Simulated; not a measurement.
CsTiS2:

```
CELL_PARAMETERS angstrom
1.86508 1.07680 7.96478
-1.86508 1.07680 7.96478
0.00000 -2.15360 7.96478
ATOMIC_POSITIONS crystal
Cs 0.83316 0.83316 0.83316
Ti 0.00248 0.00248 0.00248
S 0.39182 0.39182 0.39182
S 0.61254 0.61254 0.61254
```

The cell comes from a database or a generator and needn't be the stable form of this composition.

| Property | Result |
| --- | --- |
| Program | unnamed code |
| Task | relaxation of cell and atoms |
| Functional | PBE |
| Dispersion | D3(BJ)-ATM |
| Potentials or basis | built-in PAW |
| Cutoff | 420 eV (not typed: the program's choice for these potentials) |
| k mesh | 8 × 8 × 8 |
| Occupations | fermi-dirac, width 0.05 eV |
| Spin | no spin polarisation |

At the start: volume 23.99 Å³/atom.

How do energy, volume and symmetry change on relaxing?

It ends after 6 steps and the volume is 22.49 Å³/atom (-6.3 %); space group R3m (No. 160, to 0.05 Å).

Step by step:
```
step  energy change (eV)  largest force (eV/Å)  volume (Å³)
   1              0.0000                0.0233        95.97
   2             -0.0643                0.2954        89.94
   3             -0.0646                0.2759        89.34
   4             -0.0711                0.0039        90.03
   5             -0.0711                0.0013        89.95
   6             -0.0709                0.0012        89.95
```

Final structure:
```
Cs Ti S
1.0
     1.80772    1.04369    7.94626
    -1.80772    1.04369    7.94626
     0.00000   -2.08737    7.94626
Cs Ti S
1 1 2
Cartesian
  0.0000 0.0000 19.8634
  0.0000 0.0000 0.0595
  0.0000 0.0000 9.3710
  0.0000 0.0000 14.5693
```

Caveat: the plane-wave basis is chosen anew once the cell has moved, so the energies of steps on either side of that aren't comparable; pairwise dispersion overbinds metals, which lowers pressure and volume.

Time and hardware: the run behind this (4 atoms in its input) took 62 s of wall time on 2 threads of Arm Neoverse V1, with a peak memory of 0.45 GiB. The command was `dft run input.yaml --threads 2 --pin off --max-ram 5632MiB --backend cpu --events-out ev --progress --plain --runs-dir out`. The host was shared, so the time is rough. The program was a development build.
